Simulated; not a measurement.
# RbLaS2: energy and pressure over a range of volumes, part 3 of 3

Aim: scale the cell of RbLaS2 up and down at fixed shape and fractional positions, and get the equilibrium volume and bulk modulus with LAPW, PAW and all-electron datasets made for the crystal.

DFT PBE; a database cell (COD). «Crystal datasets» are all-electron PAW datasets made for this crystal. Earlier steps stand in the parts before.

### Step 10. Volume × 1.05, PAW

input.yaml reads:

```yaml
crystal:
  lattice:
    - [2.1832204451, 1.2604829117, 7.7686527659]
    - [-2.1832204451, 1.2604829117, 7.7686527659]
    - [0.0, -2.5209658234, 7.7686527659]
  atoms:
    - { symbol: Rb, position: [0.0, 0.0, 0.0] }
    - { symbol: La, position: [0.5, 0.5, 0.5] }
    - { symbol: S, position: [0.2337, 0.2337, 0.2337] }
    - { symbol: S, position: [0.7663, 0.7663, 0.7663] }
kpoints:
  mp_grid: { grid: [7, 7, 7] }
scf:
  occupations: { method: fermi_dirac, width: 0.01 }
hamiltonian:
  xc: pbe
  pseudopotentials: { kind: paw }
output:
  forces: true
  stress: true
  eigenvalues: true
  efg: { contact_densities: true }
```

Command:

```
dft run input.yaml --threads 1 --pin off --max-ram 4096MiB --backend cpu --events-out ev --progress --plain --runs-dir out
```

Standard output:

```text
basis.fft_grid_basis auto: the FFT boxes are laid along the combinations [[1, 0, -1], [0, 1, -1], [0, 0, 1]] of the cell's own vectors, 4.366, 4.366 and 8.167 Å long. The dense box has 30×30×60 points. Along the cell's own vectors, as sized, it would have 60×60×60, 4.00 times as many. Of the 12 symmetry operations that the crystal satisfies within crystal.symmetry.tolerance (time reversal apart; of a slab, those that keep its plane) the dense box along the cell's own vectors carries 12, and the one as laid loses 8 of those. basis.fft_grid_basis: typed keeps the cell's own vectors: state it where this run's energies or levels are differenced outside the engine with another run's, or held beside a run that keeps those vectors.
Rb, La: output.efg is read without spin–orbit coupling, which moves field gradients at and beside such atoms by some per cent and up to a factor of two; PAW files take it under magnetization.noncollinear and magnetization.spin_orbit
Engine: dft
Pseudopotentials: kind: paw
Pseudopotential: Rb, paw, valence charge 9, recommended cutoff 420 eV (normal)
Pseudopotential: La, paw, valence charge 11, recommended cutoff 420 eV (normal)
Pseudopotential: S, paw, valence charge 6, recommended cutoff 420 eV (normal)
Functional definition: PBE
  parameter kappa = 0.804
  parameter beta = 0.06672455060314922
  exchange = pbe_x(kappa = kappa, mu = beta*pi^2/3)
  correlation = pbe_c(beta = beta)
Crystal: 4 atoms, lattice volume = 128.272 Å³
Basis set: ecut = 420 eV, 2503 PW (Γ), FFT grids on a1−a3, a2−a3, a3, exchange–correlation on 60×60×120 points (8 copies of the dense FFT grid, shifted against one another)
Bands: 20, of which v1, the nominal top of the filled ones, is band 16 counted from 1 (15 counted from 0)
Symmetry: 12 space group operations
Space group: R-3m (ITA 166), of the structure as read, at distance tolerance 5.0e-5 Å
k-points: 44 of 343
Non-local potential: Rb, projectors of the file, l = 0: 3, l = 1: 2, l = 2: 2
Non-local potential: La, projectors of the file, l = 0: 3, l = 1: 2, l = 2: 2, l = 3: 3
Non-local potential: S, projectors of the file, l = 0: 2, l = 1: 2, l = 2: 2
PAW form: soft (Blöchl's): semilocal exchange-correlation on the pseudo side does not see the compensation charge
PAW one-centre angular grid: Rb, 110 points (default); XC on 64 Gauss nodes
PAW one-centre angular grid: La, 590 points (default); XC on 64 Gauss nodes
PAW one-centre angular grid: S, 110 points (default); XC on 64 Gauss nodes
Initial density: superposition of atomic densities (neutral atoms: chi_scale 0, normalization atom), corrected by the library's trained network
Initial wavefunctions: pseudopotential atomic-orbital guess
Functional: x = pbe(κ = 0.804, μ = 0.2195149727645171), c = pbe(β = 0.06672455060314922)
SCF iter   1: F=—  HF=-11329.172652 eV  |F-HF|=—  |Δ(HF+E_count)|=         —  Δρ=6.21e-4  dr2=3.90e-4  ethr=1.77e-3  ⟨swp⟩=6.7  Hψ=4143  notcnv=0
preconditioner: auto → Resta (q_TF=auto, 2.165 Å⁻¹)  ε∞=3.7  [insulator: Δε(μ)=2.677 eV  Ē_g=10.472 eV  σ=0.010 eV  W_gap=1.00  n_scr=28 (ndim 8)  ℏωp=17.3 eV  f_vac=0.037  D(μ)=0.00/eV (n_scr^D=0)  ε∞_Penn≈3.7]
SCF iter   2: F=—  HF=-11329.170287 eV  |F-HF|=—  |Δ(HF+E_count)|=   2.37e-3  Δρ=3.27e-4  dr2=1.00e-4  ethr=1.22e-6  ⟨swp⟩=3.6  Hψ=2774  notcnv=0
SCF iter   3: F=—  HF=-11329.170407 eV  |F-HF|=—  |Δ(HF+E_count)|=   1.21e-4  Δρ=9.66e-5  dr2=1.10e-5  ethr=3.13e-7  ⟨swp⟩=2.6  Hψ=1693  notcnv=0
SCF iter   4: F=—  HF=-11329.170370 eV  |F-HF|=—  |Δ(HF+E_count)|=   3.73e-5  Δρ=3.82e-5  dr2=1.94e-6  ethr=3.44e-8  ⟨swp⟩=2.0  Hψ=1176  notcnv=0
SCF iter   5: F=—  HF=-11329.170372 eV  |F-HF|=—  |Δ(HF+E_count)|=   1.37e-6  Δρ=1.93e-5  dr2=4.58e-7  ethr=6.05e-9  ⟨swp⟩=2.3  Hψ=1324  notcnv=0
SCF iter   6: F=-11329.170372 eV  HF=-11329.170372 eV  |F-HF|=9.90e-9  |Δ(HF+E_count)|=   8.34e-8  Δρ=4.37e-6  dr2=2.30e-8  ethr=3.13e-10  ⟨swp⟩=4.0  Hψ=4035  notcnv=0
SCF 1 converged in 6 iterations: F = -11329.170372 eV  dr2 = 2.30e-8
SCF converged after 6 iterations
Free energy (F): -11329.170372 eV
Harris-Foulkes:  -11329.170372 eV  (|F-HF|=9.90e-9)
Internal energy: -11329.170372 eV  (E = F + TS)
E sigma→0 (E₀):  -11329.170372 eV
Fermi energy:    6.142546 eV
--- Per-component energies (eV) ---
  E_band       = -157.610018
  E_kinetic    = 596.156251
  E_local      = -1253.000202  (includes V_loc(G=0)·N_el)
  E_nonlocal   = 326.220052
  E_hartree    = 372.239977
  E_xc         = -464.703614
  E_vxc        = -459.905673  (∫ρ·V_xc dr)
  E_paw        = -9235.834336  (= ΣΔE_a)
  E_vpaw       = -111.561516  (= ΣTr[D̂ρ^β])
  E_aug_tail   = 0.000003  (compensation charges beyond the density's cutoff)
  E_ewald      = -1670.248502
  E_smearing   = -0.000000  (= −TS)
  E_closure    = -0.000000  (closes the sum)
  Σ components = -11329.170372   (vs F -11329.170372, Δ=0.00e0)
--- Forces (eV/Å), atoms counted from 1 ---
  atom   1  Rb     0.00000000     0.00000000     0.00000000
  atom   2  La     0.00000000     0.00000000     0.00000000
  atom   3  S      0.00000000     0.00000000    -0.29886625
  atom   4  S     -0.00000000    -0.00000000     0.29886625
  max |Σ_I F_I| component: 5.55e-17 eV/Å
--- Stress (GPa, compression-positive) ---
       -1.546812       0.000000      -0.000000
        0.000000      -1.546812       0.000000
       -0.000000       0.000000      -1.483931
  P = ⅓ Tr σ = -1.5259 GPa (-15.259 kbar)
--- PAW observables at the nuclei: V_zz in 10²¹ V/m², potentials from the cell's mean, atoms counted from 1 ---
  atom   1  Rb V_zz =    -4.232197   η = 0.0000   by run symmetry: allowed
            electrostatic potential = -5305.837394 V   contact ρ = 361971.253608 e/Å³
  atom   2  La V_zz =    +5.959886   η = 0.0000   by run symmetry: allowed
            electrostatic potential = -9870.063100 V   contact ρ = 2247070.616866 e/Å³
  atom   3  S  V_zz =    +0.324930   η = 0.0000   by run symmetry: allowed
            electrostatic potential = -1633.569925 V   contact ρ = 19765.974302 e/Å³
  atom   4  S  V_zz =    +0.324930   η = 0.0000   by run symmetry: allowed
            electrostatic potential = -1633.569925 V   contact ρ = 19765.974302 e/Å³
--- Band table (eV; the first three rows and the last of 44) ---
  k-point 0: bands = ["-26.3359", "-20.7064", "-10.2690", "-9.8913", "-9.8913", "-5.6712", "-5.4430", "-4.7317", "-4.7317", "-4.2773", "2.8198", "3.5517", "3.5517", "4.6388", "4.8038", "4.8038", "8.2274", "8.3954", "8.3954", "8.4909"]
  k-point 1: bands = ["-26.3314", "-20.7027", "-10.2372", "-9.9948", "-9.9071", "-5.5809", "-5.4383", "-4.7456", "-4.7446", "-4.3612", "3.0148", "3.5352", "3.6271", "4.3372", "4.6849", "4.6984", "8.0722", "8.3564", "8.3633", "8.4335"]
  k-point 2: bands = ["-26.3212", "-20.6943", "-10.2261", "-10.1445", "-9.9421", "-5.5666", "-5.3218", "-4.7765", "-4.7343", "-4.5117", "3.2468", "3.4938", "3.7586", "3.8858", "4.5363", "4.6510", "7.9222", "8.2977", "8.3193", "8.4045"]
  k-point 43: bands = ["-26.3314", "-20.7027", "-10.2348", "-9.9952", "-9.9071", "-5.7792", "-5.1750", "-4.7456", "-4.6969", "-4.4776", "3.2500", "3.3553", "3.6516", "4.3843", "4.4897", "4.6533", "7.9743", "8.3507", "8.3529", "8.4447"]
```

Wall time 8.3 s (1 thread of Intel Xeon at 2.70GHz, shared host); peak memory 0.53 GiB.

Read from it: pressure -1.53 GPa; gap on the k mesh 2.69 eV (an odd mesh misses the zone boundary); largest force 0.299 eV/Å; Vzz Rb1 -4.23 (η = 0.00), La2 5.96 (η = 0.00), S3 0.32 (η = 0.00) (10²¹ V/m²).

### Step 11. Volume × 1.05, crystal datasets

Edit input.yaml of step 10 so:

```diff
@@ -16,3 +16,3 @@
   xc: pbe
-  pseudopotentials: { kind: paw }
+  pseudopotentials: { kind: all_electron, datasets: crystal }
 output:
```

Command:

```
dft run input.yaml --threads 1 --pin off --max-ram 4096MiB --backend cpu --events-out ev --progress --plain --runs-dir out
```

Standard output:

```text
basis.fft_grid_basis auto: the FFT boxes are laid along the combinations [[1, 0, -1], [0, 1, -1], [0, 0, 1]] of the cell's own vectors, 4.366, 4.366 and 8.167 Å long. The dense box has 24×24×45 points. Along the cell's own vectors, as sized, it would have 45×45×45, 3.52 times as many. Of the 12 symmetry operations that the crystal satisfies within crystal.symmetry.tolerance (time reversal apart; of a slab, those that keep its plane) the dense box along the cell's own vectors carries 12, and the one as laid loses 8 of those. basis.fft_grid_basis: typed keeps the cell's own vectors: state it where this run's energies or levels are differenced outside the engine with another run's, or held beside a run that keeps those vectors.
hamiltonian.pseudopotentials.datasets: crystal makes datasets for this crystal and solves the spheres of its atoms anew in each pass: cutoff 240.0 eV, the density's 960.0 eV; for an error of 0.50 meV an atom under PBE, 2.0 meV for the cell; an energy difference from a run of another recipe may be off by several times the error for the cell, under r2SCAN by more, where some 0.1 meV an atom stays at smaller errors; S in spheres of 1.376 Å, 6 of its electrons in bands; Rb in spheres of 1.376 Å, 9 of its electrons in bands; La in spheres of 1.376 Å, 11 of its electrons in bands
Rb, La: output.efg is read without spin–orbit coupling, which moves field gradients at and beside such atoms by some per cent and up to a factor of two; PAW files take it under magnetization.noncollinear and magnetization.spin_orbit
Engine: dft
Pseudopotentials: kind: all_electron
Pseudopotential: Rb, paw, valence charge 9, recommended cutoff 240 eV (normal), Koelling and Harmon's equation, gaussian nucleus
Pseudopotential: La, paw, valence charge 11, recommended cutoff 240 eV (normal), Koelling and Harmon's equation, gaussian nucleus
Pseudopotential: S, paw, valence charge 6, recommended cutoff 240 eV (normal), Koelling and Harmon's equation, gaussian nucleus
Functional definition: PBE
  parameter kappa = 0.804
  parameter beta = 0.06672455060314922
  exchange = pbe_x(kappa = kappa, mu = beta*pi^2/3)
  correlation = pbe_c(beta = beta)
Crystal: 4 atoms, lattice volume = 128.272 Å³
Basis set: ecut = 240 eV, 1093 PW (Γ), FFT grids on a1−a3, a2−a3, a3, exchange–correlation on 48×48×90 points (8 copies of the dense FFT grid, shifted against one another)
Bands: 20, of which v1, the nominal top of the filled ones, is band 16 counted from 1 (15 counted from 0)
Symmetry: 12 space group operations
Space group: R-3m (ITA 166), of the structure as read, at distance tolerance 5.0e-5 Å
k-points: 44 of 343
Non-local potential: Rb, projectors of the file, l = 0: 2, l = 1: 2, l = 2: 2
Non-local potential: La, projectors of the file, l = 0: 2, l = 1: 2, l = 2: 1, l = 3: 2
Non-local potential: S, projectors of the file, l = 0: 1, l = 1: 1, l = 2: 2
PAW form: soft (Blöchl's): semilocal exchange-correlation on the pseudo side does not see the compensation charge
PAW one-centre angular grid: Rb, 110 points (default); XC on its mesh's 1897 points in the sphere
PAW one-centre angular grid: La, 590 points (default); XC on its mesh's 1849 points in the sphere
PAW one-centre angular grid: S, 110 points (default); XC on its mesh's 1989 points in the sphere
Initial density: superposition of atomic densities (neutral atoms: chi_scale 0, normalization atom)
Initial wavefunctions: pseudopotential atomic-orbital guess
Functional: x = pbe(κ = 0.804, μ = 0.2195149727645171), c = pbe(β = 0.06672455060314922)
iter 1 solved again at ethr=1.50e-2 eV; its pass at ethr=1.00e-1 eV (dr2=4.81e0 eV) is discarded
SCF iter   1: F=—  HF=-333964.854162 eV  |F-HF|=—  |Δ(HF+E_count)|=         —  Δρ=3.50e-2  dr2=4.19e0  ethr=1.50e-2  ⟨swp⟩=4.5  Hψ=4832  notcnv=0
preconditioner: auto → Resta (q_TF=auto, 2.165 Å⁻¹)  ε∞=3.7  [insulator: Δε(μ)=3.566 eV  Ē_g=10.538 eV  σ=0.010 eV  W_gap=1.00  n_scr=28 (ndim 8)  ℏωp=17.3 eV  f_vac=0.000  D(μ)=0.00/eV (n_scr^D=0)  ε∞_Penn≈3.7]
SCF iter   2: F=—  HF=-333963.860418 eV  |F-HF|=—  |Δ(HF+E_count)|=   9.94e-1  Δρ=1.49e-2  dr2=7.64e-1  ethr=1.31e-2  ⟨swp⟩=3.8  Hψ=2121  notcnv=0  defer=5
SCF iter   3: F=—  HF=-333963.749403 eV  |F-HF|=—  |Δ(HF+E_count)|=   1.11e-1  Δρ=6.86e-3  dr2=8.78e-2  ethr=2.39e-3  ⟨swp⟩=6.1  Hψ=2764  notcnv=0  defer=43
iter 4 solved again at ethr=2.68e-5 eV; its pass at ethr=2.74e-4 eV (dr2=8.59e-3 eV) is discarded
SCF iter   4: F=—  HF=-333963.764173 eV  |F-HF|=—  |Δ(HF+E_count)|=   1.48e-2  Δρ=2.03e-3  dr2=8.44e-3  ethr=2.68e-5  ⟨swp⟩=4.5  Hψ=4765  notcnv=1  defer=128
SCF iter   5: F=—  HF=-333963.766714 eV  |F-HF|=—  |Δ(HF+E_count)|=   2.54e-3  Δρ=6.23e-4  dr2=7.62e-4  ethr=2.64e-5  ⟨swp⟩=5.5  Hψ=2459  notcnv=0  defer=102
SCF iter   6: F=—  HF=-333963.767632 eV  |F-HF|=—  |Δ(HF+E_count)|=   9.18e-4  Δρ=2.67e-4  dr2=1.44e-4  ethr=2.38e-6  ⟨swp⟩=5.8  Hψ=3412  notcnv=0  defer=139
SCF iter   7: F=—  HF=-333963.767720 eV  |F-HF|=—  |Δ(HF+E_count)|=   8.85e-5  Δρ=1.02e-4  dr2=2.39e-5  ethr=4.51e-7  ⟨swp⟩=5.5  Hψ=2872  notcnv=0  defer=93
SCF iter   8: F=—  HF=-333963.767758 eV  |F-HF|=—  |Δ(HF+E_count)|=   3.76e-5  Δρ=5.12e-5  dr2=5.02e-6  ethr=7.47e-8  ⟨swp⟩=4.2  Hψ=2300  notcnv=0  defer=51
SCF iter   9: F=—  HF=-333963.767762 eV  |F-HF|=—  |Δ(HF+E_count)|=   4.60e-6  Δρ=1.65e-5  dr2=6.04e-7  ethr=1.57e-8  ⟨swp⟩=4.7  Hψ=2283  notcnv=0  defer=44
SCF iter  10: F=-333963.767763 eV  HF=-333963.767763 eV  |F-HF|=5.53e-9  |Δ(HF+E_count)|=   8.82e-7  Δρ=4.96e-6  dr2=6.93e-8  ethr=1.89e-9  ⟨swp⟩=4.7  Hψ=2224  notcnv=0  defer=36
SCF 1 converged in 10 iterations: F = -333963.767764 eV  dr2 = 6.93e-8
  Residual-converged pass: ⟨swp⟩=5.9  Hψ=3477  notcnv=0  max |occ|·‖R‖ = 6.6e-6 eV (tolerance 6.7e-6 eV)  dr2=6.00e-8  dr2_onsite=1.36e-8  max |Δocc| = 0.0e0
SCF converged after 10 iterations
Free energy (F): -333963.767764 eV
Harris-Foulkes:  -333963.767764 eV  (|F-HF|=5.53e-9)
Internal energy: -333963.767764 eV  (E = F + TS)
E sigma→0 (E₀):  -333963.767764 eV
Past the cutoff: the bands carry plane waves up to 1.75 times it, of which those up to 1.5 times it add -0.000072 eV an atom, each by itself; the spheres take 0.000046 eV an atom off the energy for waves past 1.75 times it
By the cutoff:   a pressure is off by up to 0.004 GPa (1.2 times the spheres' own share and the shells' term, over an atom's volume, and 0.004 GPa: a bound that held against runs at twice the plane waves)
Past the cutoffs: a stress includes 0.0003 GPa for waves and charges beyond them, in addition to the slope of what the spheres take
In the spheres:  the bands' charges fall short by 5.3e-7 e at most (sound up to 1e-3)
Fermi energy:    7.703642 eV
--- Per-component energies (eV) ---
  The terms above E_closure are by the made datasets' own strengths, without shells solved beside the bands.
--- Forces (eV/Å), atoms counted from 1 ---
  atom   1  Rb     0.00000000     0.00000000     0.00000000
  atom   2  La     0.00000000    -0.00000000     0.00000000
  atom   3  S     -0.00000000    -0.00000000    -0.29683432
  atom   4  S      0.00000000     0.00000000     0.29683432
  max |Σ_I F_I| component: 1.11e-16 eV/Å
--- Stress (GPa, compression-positive) ---
       -1.536861       0.000000      -0.000000
        0.000000      -1.536861       0.000000
       -0.000000      -0.000000      -1.476153
  P = ⅓ Tr σ = -1.5166 GPa (-15.166 kbar)
--- PAW observables at the nuclei: V_zz in 10²¹ V/m², potentials from the cell's mean, atoms counted from 1 ---
  atom   1  Rb V_zz =    -4.167099   η = 0.0000   by run symmetry: allowed
            electrostatic potential = -5305.818550 V   contact ρ = 362043.622580 e/Å³
  atom   2  La V_zz =    +6.032644   η = 0.0000   by run symmetry: allowed
            electrostatic potential = -9870.182049 V   contact ρ = 2246643.087476 e/Å³
  atom   3  S  V_zz =    +0.327213   η = 0.0000   by run symmetry: allowed
            electrostatic potential = -1633.439774 V   contact ρ = 19784.066890 e/Å³
  atom   4  S  V_zz =    +0.327213   η = 0.0000   by run symmetry: allowed
            electrostatic potential = -1633.439774 V   contact ρ = 19784.066890 e/Å³
--- Band table (eV; the first three rows and the last of 44) ---
  k-point 0: bands = ["-24.7728", "-19.1458", "-8.7066", "-8.3299", "-8.3299", "-4.1102", "-3.8820", "-3.1709", "-3.1709", "-2.7166", "4.3810", "5.1128", "5.1128", "6.2001", "6.3651", "6.3651", "9.8017", "9.9712"]
  k-point 1: bands = ["-24.7683", "-19.1421", "-8.6748", "-8.4334", "-8.3456", "-4.0199", "-3.8773", "-3.1847", "-3.1837", "-2.8004", "4.5760", "5.0962", "5.1881", "5.8984", "6.2461", "6.2595", "9.6406", "9.9296"]
  k-point 2: bands = ["-24.7581", "-19.1337", "-8.6645", "-8.5823", "-8.3806", "-4.0055", "-3.7609", "-3.2156", "-3.1734", "-2.9509", "4.8079", "5.0548", "5.3196", "5.4470", "6.0974", "6.2120", "9.4871", "9.8712"]
  k-point 43: bands = ["-24.7683", "-19.1421", "-8.6724", "-8.4338", "-8.3456", "-4.2183", "-3.6139", "-3.1847", "-3.1360", "-2.9170", "4.8111", "4.9164", "5.2127", "5.9455", "6.0508", "6.2145", "9.5413", "9.9243"]
```

Run time: 22 s. Hardware: 1 thread of Intel Xeon at 2.70GHz, shared host; peak memory 0.79 GiB.

This run gives: pressure -1.52 GPa; gap on the k mesh 2.69 eV (an odd mesh misses the zone boundary); largest force 0.297 eV/Å; Vzz Rb1 -4.17 (η = 0.00), La2 6.03 (η = 0.00), S3 0.33 (η = 0.00) (10²¹ V/m²).

### Step 12. All volumes together

| method | volume (Å³/atom) | F above the lowest (meV/atom) | pressure (GPa) | gap on the k mesh (eV) | largest force (eV/Å) | Vzz Rb1 (10²¹ V/m²) | Vzz La2 (10²¹ V/m²) | Vzz S3 (10²¹ V/m²) |
| --- | --- | --- | --- | --- | --- | --- | --- | --- |
| LAPW | 29.014 | 18.8 | 3.40 | 2.63 | 0.157 | – | – | – |
| LAPW | 29.777 | 6.2 | 1.92 | 2.65 | 0.029 | – | – | – |
| LAPW | 31.304 | 0.0 | -0.52 | 2.68 | 0.198 | – | – | – |
| LAPW | 32.068 | 4.9 | -1.52 | 2.69 | 0.297 | – | – | – |
| PAW | 29.014 | 18.7 | 3.39 | 2.63 | 0.155 | -4.83 | 6.40 | 0.56 |
| PAW | 29.777 | 6.1 | 1.91 | 2.65 | 0.026 | -4.66 | 6.28 | 0.49 |
| PAW | 31.304 | 0.0 | -0.53 | 2.68 | 0.200 | -4.36 | 6.06 | 0.38 |
| PAW | 32.068 | 4.9 | -1.53 | 2.69 | 0.299 | -4.23 | 5.96 | 0.32 |
| crystal datasets | 29.014 | – | 3.40 | 2.63 | 0.157 | -4.76 | 6.49 | 0.56 |
| crystal datasets | 32.068 | – | -1.52 | 2.69 | 0.297 | -4.17 | 6.03 | 0.33 |

### Step 13. What came out

What follows sums up all 3 parts.

| quantity | value |
| --- | --- |
| equilibrium volume (LAPW) | 30.946 Å³/atom |
| bulk modulus (LAPW) | 46 GPa |
| its pressure derivative (LAPW) | 4.3 |
| equilibrium volume (PAW) | 30.940 Å³/atom |
| bulk modulus (PAW) | 46 GPa |
| its pressure derivative (PAW) | 4.3 |

A third-order Birch-Murnaghan fit to the LAPW pressures puts zero pressure at 30.95 Å³/atom, +1.3 % from the given cell, with a bulk modulus of 46 GPa. Shape and positions are held, so a fully relaxed modulus can be lower. PAW's volume lies -0.02 % and its modulus less than 0.1 % from LAPW's. The gap goes from 2.63 eV at the smallest volume to 2.69 eV at the largest. No thermal or zero-point expansion is included. Spin-orbit coupling is left out, though the cell holds La; in elements this heavy it can shift bands and gaps by tenths of an eV.

The gaps are Kohn-Sham values of a semilocal functional, not quasiparticle or optical gaps. Such gaps usually fall short of the measured ones.
